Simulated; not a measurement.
**Structure relaxation of Zn8Cu5**

These are results of DFT PBE, scalar-relativistic, plane waves, PAW, not measurements.

The start is a database structure of Zn8Cu5, space group I-43m (No. 217).

The final relaxation ran on this input, with the default PAW datasets:

```yaml
crystal:
  lattice:
    - [-4.4349766689, 4.4349766689, 4.4349766689]
    - [4.4349766689, -4.4349766689, 4.4349766689]
    - [4.4349766689, 4.4349766689, -4.4349766689]
  atoms:
    - { symbol: Zn, position: [0.2186209245, 0.2186209245, 0.2186209245] }
    - { symbol: Zn, position: [0.7813790755, 0.0, 0.0] }
    - { symbol: Zn, position: [0.0, 0.0, 0.7813790755] }
    - { symbol: Zn, position: [0.0, 0.7813790755, 0.0] }
    - { symbol: Zn, position: [0.3480003849, 0.6270580962, 0.3480003849] }
    - { symbol: Zn, position: [0.2790577113, 0.0, 0.6519996151] }
    - { symbol: Zn, position: [0.6519996151, 0.0, 0.2790577113] }
    - { symbol: Zn, position: [0.2790577113, 0.6519996151, 0.0] }
    - { symbol: Zn, position: [0.7209422887, 0.7209422887, 0.3729419038] }
    - { symbol: Zn, position: [0.3729419038, 0.7209422887, 0.7209422887] }
    - { symbol: Zn, position: [0.0, 0.6519996151, 0.2790577113] }
    - { symbol: Zn, position: [0.0, 0.2790577113, 0.6519996151] }
    - { symbol: Zn, position: [0.6519996151, 0.2790577113, 0.0] }
    - { symbol: Zn, position: [0.3480003849, 0.3480003849, 0.6270580962] }
    - { symbol: Zn, position: [0.6270580962, 0.3480003849, 0.3480003849] }
    - { symbol: Zn, position: [0.7209422887, 0.3729419038, 0.7209422887] }
    - { symbol: Cu, position: [0.6557126562, 0.6557126562, 0.6557126562] }
    - { symbol: Cu, position: [0.0, 0.0, 0.3442873438] }
    - { symbol: Cu, position: [0.3442873438, 0.0, 0.0] }
    - { symbol: Cu, position: [0.0, 0.3442873438, 0.0] }
    - { symbol: Cu, position: [0.0, 0.6439793941, 0.6439793941] }
    - { symbol: Cu, position: [0.6439793941, 0.0, 0.6439793941] }
    - { symbol: Cu, position: [0.3560206059, 0.0, 0.3560206059] }
    - { symbol: Cu, position: [0.0, 0.3560206059, 0.3560206059] }
    - { symbol: Cu, position: [0.3560206059, 0.3560206059, 0.0] }
    - { symbol: Cu, position: [0.6439793941, 0.6439793941, 0.0] }
basis:
  ecutwfc: 420
kpoints:
  mp_grid: { grid: [6, 6, 6] }
hamiltonian:
  xc: pbe
scf:
  occupations: { method: gaussian, width: 0.1 }
output:
  forces: true
  stress: true
  eigenvalues: true
relax:
  adjacent_minimum: "off"
  f_tol: 0.01
  max_steps: 80
  cell: { stress_tol: 0.05 }
```

Launched as:

```bash
dft run input.yaml --threads 4 --pin off --max-ram 10240MiB --backend cpu --events-out ev --progress --plain --runs-dir out
```

The run took 3.3 min on 4 threads of Arm Neoverse V2, with other jobs on the host, peak memory 2.3 GiB.

The program printed at the end:

```
SCF converged after 8 iterations
Free energy (F): -119358.948713 eV
Harris-Foulkes:  -119358.948713 eV  (|F-HF|=1.46e-11)
Internal energy: -119358.917579 eV  (E = F + TS)
E sigma→0 (E₀):  -119358.933146 eV
Entropy (-TS):   -0.031134 eV (-1.197 meV/atom)
Fermi energy:    13.490585 eV
--- Per-component energies (eV) ---
  E_band       = -3038.937029
  E_kinetic    = 5096.886320
  E_local      = -69346.726909  (includes V_loc(G=0)·N_el)
  E_nonlocal   = 13665.215098
  E_hartree    = 30167.539993
  E_xc         = -3103.635795
  E_vxc        = -2004.150662  (∫ρ·V_xc dr)
  E_paw        = -45824.658867  (= ΣΔE_a)
  E_vpaw       = -10785.237749  (= ΣTr[D̂ρ^β])
  E_aug_tail   = -0.003104  (compensation charges beyond the density's cutoff)
  E_ewald      = -50013.534315
  E_smearing   = -0.031134  (= −TS)
  E_closure    =  0.000000  (closes the sum)
  Σ components = -119358.948713   (vs F -119358.948713, Δ=0.00e0)
--- Forces (eV/Å), atoms counted from 1 ---
  atom   1  Zn     0.00748211     0.00748211     0.00748211
  atom   2  Zn     0.00748211    -0.00748211    -0.00748211
  atom   3  Zn    -0.00748211    -0.00748211     0.00748211
  atom   4  Zn    -0.00748211     0.00748211    -0.00748211
  atom   5  Zn     0.00012746    -0.00660215     0.00012746
  atom   6  Zn    -0.00012746     0.00660215     0.00012746
  atom   7  Zn     0.00012746     0.00660215    -0.00012746
  atom   8  Zn    -0.00012746     0.00012746     0.00660215
  atom   9  Zn    -0.00012746    -0.00012746    -0.00660215
  atom  10  Zn    -0.00660215    -0.00012746    -0.00012746
  atom  11  Zn     0.00660215     0.00012746    -0.00012746
  atom  12  Zn     0.00660215    -0.00012746     0.00012746
  atom  13  Zn     0.00012746    -0.00012746     0.00660215
  atom  14  Zn     0.00012746     0.00012746    -0.00660215
  atom  15  Zn    -0.00660215     0.00012746     0.00012746
  atom  16  Zn    -0.00012746    -0.00660215    -0.00012746
  atom  17  Cu    -0.00363411    -0.00363411    -0.00363411
  atom  18  Cu     0.00363411     0.00363411    -0.00363411
  atom  19  Cu    -0.00363411     0.00363411     0.00363411
  atom  20  Cu     0.00363411    -0.00363411     0.00363411
  atom  21  Cu    -0.00253081     0.00000000     0.00000000
  atom  22  Cu     0.00000000    -0.00253081     0.00000000
  atom  23  Cu     0.00000000     0.00253081     0.00000000
  atom  24  Cu     0.00253081     0.00000000     0.00000000
  atom  25  Cu     0.00000000     0.00000000     0.00253081
  atom  26  Cu     0.00000000     0.00000000    -0.00253081
  max |Σ_I F_I| component: 9.76e-17 eV/Å
--- Stress (GPa, compression-positive) ---
       -0.012752       0.000000       0.000000
        0.000000      -0.012752       0.000000
        0.000000       0.000000      -0.012752
  P = ⅓ Tr σ = -0.0128 GPa (-0.128 kbar)
--- Relaxed structure (2 steps of the walk, 2 accepted, 1 SCFs on fresh bases) ---
  F+E_penalty+E_count = -119358.94871312 eV   max|allowed force component| = 7.482e-3 eV/Å   (the final SCF, on the basis selected at the relaxed cell)
  cell:  # Å, volume = 348.8259 Å³
    - [-4.434550, 4.434550, 4.434550]
    - [4.434550, -4.434550, 4.434550]
    - [4.434550, 4.434550, -4.434550]
  atoms:
    - { symbol: Zn, position: [0.218854, 0.218854, 0.218854] }
    - { symbol: Zn, position: [0.781146, 0.0, 0.0] }
    - { symbol: Zn, position: [0.0, 0.0, 0.781146] }
    - { symbol: Zn, position: [0.0, 0.781146, 0.0] }
    - { symbol: Zn, position: [0.347887, 0.627122, 0.347887] }
    - { symbol: Zn, position: [0.279235, 0.0, 0.652113] }
    - { symbol: Zn, position: [0.652113, 0.0, 0.279235] }
    - { symbol: Zn, position: [0.279235, 0.652113, 0.0] }
    - { symbol: Zn, position: [0.720765, 0.720765, 0.372878] }
    - { symbol: Zn, position: [0.372878, 0.720765, 0.720765] }
    - { symbol: Zn, position: [0.0, 0.652113, 0.279235] }
    - { symbol: Zn, position: [0.0, 0.279235, 0.652113] }
    - { symbol: Zn, position: [0.652113, 0.279235, 0.0] }
    - { symbol: Zn, position: [0.347887, 0.347887, 0.627122] }
    - { symbol: Zn, position: [0.627122, 0.347887, 0.347887] }
    - { symbol: Zn, position: [0.720765, 0.372878, 0.720765] }
    - { symbol: Cu, position: [0.655560, 0.655560, 0.655560] }
    - { symbol: Cu, position: [0.0, 0.0, 0.344440] }
    - { symbol: Cu, position: [0.344440, 0.0, 0.0] }
    - { symbol: Cu, position: [0.0, 0.344440, 0.0] }
    - { symbol: Cu, position: [0.000000, 0.643931, 0.643931] }
    - { symbol: Cu, position: [0.643931, 0.000000, 0.643931] }
    - { symbol: Cu, position: [0.356069, 0.000000, 0.356069] }
    - { symbol: Cu, position: [0.000000, 0.356069, 0.356069] }
    - { symbol: Cu, position: [0.356069, 0.356069, 0.000000] }
    - { symbol: Cu, position: [0.643931, 0.643931, 0.000000] }
```

Total energies depend on the potentials used, so only differences within one code and one set of settings carry meaning.

The result has space group I-43m (No. 217). Zn on Wyckoff site c (4 atoms of the primitive cell) has 6 Cu at 2.58–2.62 Å and 6 Zn at 2.65–2.75 Å; Zn on Wyckoff site g (12 atoms of the primitive cell) has 3 Cu at 2.53–2.61 Å, 5 Zn at 2.63–2.65 Å and 3 Cu at 2.82 Å; around Cu on Wyckoff site c (4 atoms of the primitive cell) lie 9 Zn at 2.55–2.62 Å and 3 Cu at 2.71 Å; Cu on Wyckoff site e (6 atoms of the primitive cell) is coordinated by 4 Zn at 2.53–2.58 Å, 1 Cu at 2.55 Å, 2 Cu at 2.71 Å and 6 Zn at 2.82 Å.

Against the elements it lies at -0.10 eV/atom. The zero of energy is the elements' standard structures at the same level; no fitted shifts are applied.

For metals, differences of a few meV/atom aren't resolved.

A structure relaxed within its symmetry needn't be a true minimum.